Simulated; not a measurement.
**Stress against strain in SnO$_{2}$**

```xyz
6
Lattice="4.7374 0.0000 0.0000 0.0000 4.7374 0.0000 0.0000 0.0000 3.1864" Properties=species:S:1:pos:R:3 pbc="T T T"
Sn    0.0000    0.0000    0.0000
Sn    2.3687    2.3687    1.5932
O     1.4478    1.4478    0.0000
O     0.9208    3.8165    1.5932
O     3.2895    3.2895    0.0000
O     3.8165    0.9208    1.5932
```

Atoms are numbered in the order listed.

The geometry is COD entry 2101853, unchecked; take it as a test cell.

Spin–orbit coupling is left out, though it moves levels of the heavy atoms by tenths of an eV or more.

All numbers below come from an electronic-structure code, DFT, PBE, all-electron LAPW, scalar-relativistic.

The runs use a Γ-centred 4×4×6 k mesh, Fermi–Dirac smearing of 0.03 eV, basis error target 1 meV/atom, no spin polarisation.

The strain is applied along the Cartesian axes of the cell as listed (γ is the engineering shear, twice εxy = εyz = εzx). Fractional coordinates are held (clamped ions).

σ is the change of stress from the unstrained cell, whose pressure is 10.75 GPa (positive in compression); in σ tension is positive, so slopes are stress–strain coefficients at that pressure.

Only quantities that a quadratic follows smoothly over the whole series are listed; rougher ones are left out.

```
      γ  σxy (GPa)  σyz (GPa)
-0.0300      -6.57      -3.67
-0.0200      -4.34      -2.41
-0.0100      -2.15      -1.19
 0.0000       0.00       0.00
 0.0200       4.21       2.30
 0.0300       6.28       3.42
```

(1) Fit the series and read off the stiffness at zero strain.

(2) One run, at γ = 0.0100, is withheld. Predict its row.

## Answers

(1) Least-squares fits y = p0 + p1 x + p2 x² to the rows give σxy (GPa): p1 = 214, p2 = -160; σyz (GPa): p1 = 118, p2 = -140.

(2) The fits give 2.13, 1.17; the run gave 2.12, 1.16.

Time and hardware: 7 timed runs behind this (inputs of 6 atoms) took 23 to 96 s of wall time each (median 35 s), on 2 threads of various Arm Neoverse and Intel Xeon processors. Launch command: `dft run input.yaml --threads 2 --pin off --max-ram 6144MiB --backend cpu --events-out ev --progress --plain --runs-dir out`. The hosts were shared, and the program was a development build.
